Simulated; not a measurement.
YSi (Cmcm) under several functionals

Plane-wave DFT with scalar-relativistic PAW potentials. The same structure was relaxed (cell and atoms, symmetry kept) in separate runs at each level. Whether it is the stable form of this composition wasn't checked. No spin polarisation.

Question: How do the levels PBE, PBEsol, r2SCAN compare?

Answer:
| level | cutoff (eV) | k mesh | V (Å³/atom) | a (Å) | b (Å) | c (Å) | B0 (GPa) |
| --- | --- | --- | --- | --- | --- | --- | --- |
| PBEsol | 420 | 10×10×12 | 21.068 | 4.234 | 10.453 | 3.808 | 96 |
| PBE | 420 | 10×10×12 | 21.704 | 4.280 | 10.557 | 3.843 | – |
| r2SCAN | 500 | 10×10×12 | 21.734 | 4.285 | 10.558 | 3.843 | 93 |

The usual order of volumes, PBEsol < PBE, holds here (21.068, 21.704 Å³/atom). As a rule PBEsol, built on the gradient expansion of slowly varying densities, lies between LDA and PBE; PBE's stronger gradient term for exchange weakens bonds. r2SCAN lies 0.1 % over PBE in volume. B0 goes from 95.8 to 92.9 GPa as the volume grows by 3.2 %; on one curve with B' = 4.1 the volume alone, B ∝ V^(−B'), would give 84.3 GPa, and the rest of the difference is the functional's own stiffness.

Run times: 14 of the runs behind this (inputs of 4 atoms) needed 93 s to 4 min of wall time each (median 3 min), on one thread of various Arm Neoverse and Intel Xeon processors. Of these: PBE cell relaxation, 93 s; r2SCAN cell relaxation, 4 min. This isn't a like-for-like benchmark. The hosts were shared, and the program was a development build.
